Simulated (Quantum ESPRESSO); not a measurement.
# BaH2 (P6_3/mmc) in Quantum ESPRESSO: a series of runs, part 3 of 4

Quantum ESPRESSO 7.5. Earlier steps stand in the parts before.

## (5) Dielectric tensor, LDA

The input, pw.in:

```
&CONTROL
  calculation = 'scf'
  prefix = 'pwscf'
  outdir = './tmp'
  pseudo_dir = './pseudo'
  tprnfor = .true.
  tstress = .true.
  disk_io = 'low'
/
&SYSTEM
  ibrav = 0
  celldm(1) = 8
  nat = 6
  ntyp = 2
  ecutwfc = 45
  ecutrho = 360
  nbnd = 19
  occupations = 'smearing'
  smearing = 'fd'
  degauss = 0.00367493
/
&ELECTRONS
  conv_thr = 1.2d-09
  electron_maxstep = 120
  mixing_beta = 0.5
/
ATOMIC_SPECIES
Ba   137.3270 ba_lda_v1.uspp.F.UPF
H      1.0080 h_lda_v1.4.uspp.F.UPF
CELL_PARAMETERS alat
  1.0540006637582   0.0000000000000   0.0000000000000
 -0.5270003318909   0.9127913504405   0.0000000000000
  0.0000000000000   0.0000000000000   1.4303555749470
ATOMIC_POSITIONS crystal
Ba     0.3333333333    0.6666666667    0.2500000000
Ba     0.6666666667    0.3333333333    0.7500000000
H      0.0000000000    0.0000000000    0.0000000000
H      0.0000000000    0.0000000000    0.5000000000
H      0.6666666667    0.3333333333    0.2500000000
H      0.3333333333    0.6666666667    0.7500000000
K_POINTS automatic
4 4 4 0 0 0
```

The input, scf2.in:

```
&CONTROL
  calculation = 'scf'
  prefix = 'pwscf'
  outdir = './tmp'
  pseudo_dir = './pseudo'
  tprnfor = .true.
  tstress = .true.
  disk_io = 'low'
/
&SYSTEM
  ibrav = 0
  celldm(1) = 8
  nat = 6
  ntyp = 2
  ecutwfc = 45
  ecutrho = 360
  nbnd = 19
  occupations = 'fixed'
/
&ELECTRONS
  conv_thr = 1d-13
  electron_maxstep = 120
  mixing_beta = 0.5
  startingpot = 'file'
  startingwfc = 'file'
/
ATOMIC_SPECIES
Ba   137.3270 ba_lda_v1.uspp.F.UPF
H      1.0080 h_lda_v1.4.uspp.F.UPF
CELL_PARAMETERS alat
  1.0540006637582   0.0000000000000   0.0000000000000
 -0.5270003318909   0.9127913504405   0.0000000000000
  0.0000000000000   0.0000000000000   1.4303555749470
ATOMIC_POSITIONS crystal
Ba     0.3333333333    0.6666666667    0.2500000000
Ba     0.6666666667    0.3333333333    0.7500000000
H      0.0000000000    0.0000000000    0.0000000000
H      0.0000000000    0.0000000000    0.5000000000
H      0.6666666667    0.3333333333    0.2500000000
H      0.3333333333    0.6666666667    0.7500000000
K_POINTS automatic
4 4 4 0 0 0
```

The input, ph.in:

```
dielectric of BaH2
&INPUTPH
  prefix = 'pwscf'
  outdir = './tmp'
  tr2_ph = 1d-18
  fildyn = 'dyn'
  niter_ph = 90
  alpha_mix(1) = 0.7
  epsil = .true.
  trans = .false.
  zeu = .true.
/
0.0000000000 0.0000000000 0.0000000000
```

Potentials or basis: GBRV 1.5 LDA.

The run is started by

```
$ OMP_NUM_THREADS=1 pw.x -in pw.in > pw.out
$ OMP_NUM_THREADS=1 pw.x -in scf2.in > scf2.out
$ OMP_NUM_THREADS=1 ph.x -in ph.in > ph.out
```

pw.out:

```text
This program is part of the open-source Quantum ESPRESSO suite
     for quantum simulation of materials; please cite
         "P. Giannozzi et al., J. Phys.:Condens. Matter 21 395502 (2009);
         "P. Giannozzi et al., J. Phys.:Condens. Matter 29 465901 (2017);
         "P. Giannozzi et al., J. Chem. Phys. 152 154105 (2020);
     in publications or presentations arising from this work. More details at

     Message from routine setup:
     using ibrav=0 with symmetry is DISCOURAGED, use correct ibrav instead

     G-vector sticks info
     --------------------
     sticks:   dense  smooth     PW     G-vecs:    dense   smooth      PW
     Sum        1765     877    253                81261    28753    4491

     Using Slab Decomposition

     bravais-lattice index     =            0
     lattice parameter (alat)  =       8.0000  a.u.
     unit-cell volume          =     704.5736 (a.u.)^3
     number of atoms/cell      =            6
     number of atomic types    =            2
     number of electrons       =        24.00
     number of Kohn-Sham states=           19
     kinetic-energy cutoff     =      45.0000  Ry
     charge density cutoff     =     360.0000  Ry
     scf convergence threshold =      1.2E-09
     mixing beta               =       0.5000
     number of iterations used =            8  plain     mixing
     Exchange-correlation=  SLA  PZ   NOGX NOGC
                           (   1   1   0   0   0   0   0)

     celldm(1)=   8.000000  celldm(2)=   0.000000  celldm(3)=   0.000000
     celldm(4)=   0.000000  celldm(5)=   0.000000  celldm(6)=   0.000000

     crystal axes: (cart. coord. in units of alat)
               a(1) = (   1.054001   0.000000   0.000000 )
               a(2) = (  -0.527000   0.912791   0.000000 )
               a(3) = (   0.000000   0.000000   1.430356 )

     reciprocal axes: (cart. coord. in units 2 pi/alat)
               b(1) = (  0.948766  0.547770 -0.000000 )
               b(2) = (  0.000000  1.095541  0.000000 )
               b(3) = (  0.000000 -0.000000  0.699127 )

     PseudoPot. # 1 for Ba read from file:
     ba_lda_v1.uspp.F.UPF
     Pseudo is Ultrasoft + core correction, Zval = 10.0
     Generated by new atomic code, or converted to UPF format
     Using radial grid of  907 points,  7 beta functions with:
                l(1) =   0
                l(2) =   0
                l(3) =   1
                l(4) =   1
                l(5) =   2
                l(6) =   2
                l(7) =   3
     Q(r) pseudized with  6 coefficients,  rinner =    1.700   1.700   1.700
                                                       1.700   1.700   1.700
                                                       1.700

     PseudoPot. # 2 for H  read from file:
     h_lda_v1.4.uspp.F.UPF
     Pseudo is Ultrasoft, Zval =  1.0
     Generated by new atomic code, or converted to UPF format
     Using radial grid of  615 points,  2 beta functions with:
                l(1) =   0
                l(2) =   0
     Q(r) pseudized with  8 coefficients,  rinner =    0.700

     atomic species   valence    mass     pseudopotential
     Ba               10.00   137.32700     Ba( 1.00)
     H                 1.00     1.00800     H ( 1.00)

     24 Sym. Ops., with inversion, found (12 have fractional translation)

   Cartesian axes

     site n.     atom                  positions (alat units)
         1        Ba     tau(   1) = (  -0.0000000   0.6085276   0.3575889  )
         2        Ba     tau(   2) = (   0.5270003   0.3042638   1.0727667  )
         3        H      tau(   3) = (   0.0000000   0.0000000   0.0000000  )
         4        H      tau(   4) = (   0.0000000   0.0000000   0.7151778  )
         5        H      tau(   5) = (   0.5270003   0.3042638   0.3575889  )
         6        H      tau(   6) = (  -0.0000000   0.6085276   1.0727667  )

     number of k points=    12  Fermi-Dirac smearing, width (Ry)=  0.0037
                       cart. coord. in units 2pi/alat
        k(    1) = (   0.0000000   0.0000000   0.0000000), wk =   0.0312500
        k(    2) = (   0.0000000   0.0000000   0.1747817), wk =   0.0625000
        k(    3) = (   0.0000000   0.0000000  -0.3495634), wk =   0.0312500
        k(    4) = (   0.0000000   0.2738852   0.0000000), wk =   0.1875000
        k(    5) = (   0.0000000   0.2738852   0.1747817), wk =   0.3750000
        k(    6) = (   0.0000000   0.2738852  -0.3495634), wk =   0.1875000
        k(    7) = (   0.0000000  -0.5477703   0.0000000), wk =   0.0937500
        k(    8) = (   0.0000000  -0.5477703   0.1747817), wk =   0.1875000
        k(    9) = (   0.0000000  -0.5477703  -0.3495634), wk =   0.0937500
        k(   10) = (   0.2371915   0.4108277   0.0000000), wk =   0.1875000
        k(   11) = (   0.2371915   0.4108277   0.1747817), wk =   0.3750000
        k(   12) = (   0.2371915   0.4108277  -0.3495634), wk =   0.1875000

     Dense  grid:    81261 G-vectors     FFT dimensions: (  54,  54,  72)

     Smooth grid:    28753 G-vectors     FFT dimensions: (  40,  40,  50)

     Initial potential from superposition of free atoms

     starting charge      23.9745, renormalised to      24.0000

     negative rho (up, down):  1.956E-01 0.000E+00
     Starting wfcs are   30 randomized atomic wfcs

     Self-consistent Calculation

     iteration #  1     ecut=    45.00 Ry     beta= 0.50
     Davidson diagonalization with overlap
     ethr =  1.00E-02,  avg # of iterations =  2.6

     negative rho (up, down):  1.889E-01 0.000E+00

     total energy              =    -145.49245496 Ry
     estimated scf accuracy    <       0.27939738 Ry

     iteration #  2     ecut=    45.00 Ry     beta= 0.50
     Davidson diagonalization with overlap
     ethr =  1.16E-03,  avg # of iterations =  2.0

     negative rho (up, down):  1.849E-01 0.000E+00

     total energy              =    -145.52220735 Ry
     estimated scf accuracy    <       0.01085811 Ry
[... 37 lines left out ...]
     iteration #  7     ecut=    45.00 Ry     beta= 0.50
     Davidson diagonalization with overlap
     ethr =  3.35E-10,  avg # of iterations =  2.2

     negative rho (up, down):  1.815E-01 0.000E+00

     total energy              =    -145.52455196 Ry
     estimated scf accuracy    <          2.3E-09 Ry

     iteration #  8     ecut=    45.00 Ry     beta= 0.50
     Davidson diagonalization with overlap
     ethr =  9.54E-12,  avg # of iterations =  2.6

     negative rho (up, down):  1.815E-01 0.000E+00

     End of self-consistent calculation

          k = 0.0000 0.0000 0.0000 (  3547 PWs)   bands (ev):

   -20.9852 -20.8088  -6.7919  -5.9681  -5.9681  -5.7154  -5.7154  -5.6567
     1.7554   3.1541   5.6313   6.0967   8.7832   8.7833   9.7419   9.7419
     9.7994   9.7994  10.6051

          k = 0.0000 0.0000 0.1748 (  3570 PWs)   bands (ev):

   -20.9599 -20.8352  -6.6527  -5.9318  -5.9318  -5.8580  -5.7532  -5.7532
     2.1094   3.1873   5.4716   6.0455   8.5601   8.5601   9.2234   9.2234
     9.8211  10.5389  10.5389

          k = 0.0000 0.0000-0.3496 (  3564 PWs)   bands (ev):

   -20.8981 -20.8981  -6.2852  -6.2852  -5.8433  -5.8433  -5.8433  -5.8433
     2.8338   2.8338   5.6435   5.6435   8.6467   8.6467   8.6467   8.6467
     9.9351   9.9351  12.0263

          k = 0.0000 0.2739 0.0000 (  3574 PWs)   bands (ev):

   -20.9466 -20.8151  -6.6267  -6.2307  -6.0606  -5.9911  -5.7844  -5.7173
     2.6973   3.6215   4.8107   5.0613   9.0043   9.1518   9.3652   9.7297
    10.6522  10.7279  11.6074

          k = 0.0000 0.2739 0.1748 (  3582 PWs)   bands (ev):

   -20.9275 -20.8345  -6.6204  -6.2322  -6.0610  -6.0124  -5.7698  -5.7344
     2.9476   3.7387   4.7965   4.8847   8.9708   8.9747   9.5221   9.8596
    10.2625  10.5859  10.9441

          k = 0.0000 0.2739-0.3496 (  3588 PWs)   bands (ev):

   -20.8812 -20.8812  -6.4907  -6.4907  -5.8932  -5.8932  -5.8409  -5.8409
     3.5072   3.5072   4.7908   4.7908   8.9319   8.9319   9.2725   9.2726
    10.4011  10.4011  11.7622

          k = 0.0000-0.5478 0.0000 (  3614 PWs)   bands (ev):

   -20.8935 -20.8357  -6.5008  -6.3641  -6.2041  -6.1408  -6.0080  -5.7297
     3.5595   3.8685   4.4758   4.5321   8.5732   9.7934   9.8355  10.9809
    11.5003  11.9121  12.3693

          k = 0.0000-0.5478 0.1748 (  3574 PWs)   bands (ev):

   -20.8849 -20.8440  -6.6787  -6.4709  -6.0839  -6.0820  -5.8248  -5.7934
     3.6854   3.8362   4.5691   4.6843   8.9156   8.9739   9.1695  10.4735
    11.2241  12.0347  12.4368

          k = 0.0000-0.5478-0.3496 (  3600 PWs)   bands (ev):

   -20.8643 -20.8643  -6.6901  -6.6901  -5.9421  -5.9421  -5.8281  -5.8281
     3.8160   3.8160   4.7759   4.7759   8.3250   8.3250   9.8678   9.8679
    11.6837  11.6838  12.3205

          k = 0.2372 0.4108 0.0000 (  3595 PWs)   bands (ev):

   -20.8939 -20.8353  -6.3881  -6.3713  -6.2832  -6.1123  -5.9994  -5.8144
     3.8374   4.0496   4.1785   4.4926   8.8787   9.4414   9.5423  11.3222
    11.3828  11.4129  11.4813

          k = 0.2372 0.4108 0.1748 (  3605 PWs)   bands (ev):

   -20.8852 -20.8437  -6.5855  -6.4689  -6.2238  -5.9951  -5.8878  -5.7956
     3.9872   4.2244   4.2986   4.4406   8.3252   8.6117   9.6627  10.7357
    11.2320  11.7949  11.8676

          k = 0.2372 0.4108-0.3496 (  3602 PWs)   bands (ev):

   -20.8643 -20.8643  -6.6305  -6.6305  -6.0779  -6.0779  -5.7639  -5.7639
     4.2433   4.2433   4.4659   4.4659   7.8945   7.8945   9.8934   9.8934
    11.6013  11.6013  12.5915

     the Fermi energy is     6.9460 ev

!    total energy              =    -145.52455196 Ry
     estimated scf accuracy    <          1.1E-10 Ry
     smearing contrib. (-TS)   =      -0.00000000 Ry
     internal energy E=F+TS    =    -145.52455196 Ry

     The total energy is F=E-TS. E is the sum of the following terms:
     one-electron contribution =      -9.72973110 Ry
     hartree contribution      =      12.85497119 Ry
     xc contribution           =     -58.12126779 Ry
     ewald contribution        =     -90.52852426 Ry

     convergence has been achieved in   8 iterations

     negative rho (up, down):  1.815E-01 0.000E+00

     Forces acting on atoms (cartesian axes, Ry/au):

     atom    1 type  1   force =    -0.00000000   -0.00000000   -0.00000000
     atom    2 type  1   force =     0.00000000    0.00000000   -0.00000000
     atom    3 type  2   force =     0.00000000    0.00000000    0.00000000
     atom    4 type  2   force =     0.00000000    0.00000000    0.00000000
     atom    5 type  2   force =     0.00000000   -0.00000000   -0.00000000
     atom    6 type  2   force =    -0.00000000    0.00000000    0.00000000

     Total force =     0.000000     Total SCF correction =     0.000000

     Computing stress (Cartesian axis) and pressure

     negative rho (up, down):  1.815E-01 0.000E+00
          total   stress  (Ry/bohr**3)                   (kbar)     P=      -32.60
  -0.00022309  -0.00000000  -0.00000000          -32.82       -0.00       -0.00
  -0.00000000  -0.00022309   0.00000000           -0.00      -32.82        0.00
   0.00000000  -0.00000000  -0.00021861            0.00       -0.00      -32.16

=------------------------------------------------------------------------------=
   JOB DONE.
=------------------------------------------------------------------------------=
```

Wall time 3.6 min (1 thread of Arm Neoverse V1, shared host); peak memory 0.56 GiB.

What came out:

```
Free energy                             : -1979.9624 eV
Pressure                                : -3.3 GPa
Band gap on the k mesh                  : 1.80 eV, indirect (least direct gap 2.51 eV)
Electronic dielectric tensor (diagonal) : 5.92, 5.92, 4.94
Born charges (mean of the diagonal)     : Ba +2.33; H -1.20, -1.19 e
```

Electronic dielectric tensor:
```
5.92 0.00 0.00
0.00 5.92 0.00
0.00 0.00 4.94
```

Born effective charge tensors (e):
atom 1, Ba
```
2.47 0.00 0.00
0.00 2.47 0.00
0.00 0.00 2.06
```
atom 2, Ba
```
2.47 0.00 0.00
0.00 2.47 0.00
0.00 0.00 2.06
```
atom 3, H
```
-1.34  0.00  0.00
 0.00 -1.34  0.00
 0.00  0.00 -0.91
```
atom 4, H
```
-1.34  0.00  0.00
 0.00 -1.34  0.00
 0.00  0.00 -0.91
```
atom 5, H
```
-1.20  0.00  0.00
 0.00 -1.20  0.00
 0.00  0.00 -1.15
```
atom 6, H
```
-1.20  0.00  0.00
 0.00 -1.20  0.00
 0.00  0.00 -1.15
```

Caveat: the mesh is thin for the dielectric tensor, Born charges and intensities, which usually come out too large; the cell is more than 3 GPa from zero pressure, which shifts response properties; on a mesh that holds Γ this program's dielectric tensor can be off by some percent beyond the error of the mesh; spin-orbit coupling is left out, which moves the levels of the heavy elements; the Born charges break their sum rule by 0.10 e, a sign of too thin a mesh.

[end of part 3 of 4]
